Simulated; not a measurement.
BAsO4, a database entry at a rescaled volume

```
O As B
1.0
     0.00000    4.53216    0.00000
     4.53216    0.00000    0.00000
     2.26608    2.26608   -3.45760
O As B
4 1 1
Direct
  0.40589 0.29022 0.73524
  0.70978 0.14113 0.26476
  0.85887 0.97454 0.73524
  0.02546 0.59411 0.26476
  0.00000 0.00000 0.00000
  0.75000 0.25000 0.50000
```

Method: PBE, no spin polarisation; PAW, plane waves to 420 eV, 7×7×7 Γ-centred mesh, fermi-dirac occupations (width 0.0163 eV), atoms fixed.

Electronic structure: The gap is 4.62 eV, indirect (the least direct gap found is 5.10 eV).
Forces: The largest is on O1 (and as large on other atoms): 0.69 eV/Å, components (-0.05, 0.55, 0.41). It makes 24° with the line to a nearest neighbour, B6 at 1.49 Å, pointing towards it.
Formation energy: -1.66 eV an atom against the elements' usual phases (free molecules for gases, crystals otherwise, with no correction for O₂ or N₂), so it is bound against them; other compounds may still compete. Relaxing would lower it.
Band edges: Within 0.7 eV of the edges, the states project mainly on O p (97 %) below the gap and on As s (36 %), O p (35 %) and O s (14 %) above it.
Charges: Bader charges in e: B +2.36, As +2.78, O -1.28. In the mean As gives up most and O takes most.
Stress: The pressure is 0.6 GPa (compression positive), so with the atoms held at these fractions the cell would first expand.

Origin: a database entry at a rescaled volume.

Timing: the run behind this (6 atoms in its input) took 68 s on one thread (processor not recorded). The program was a development build.
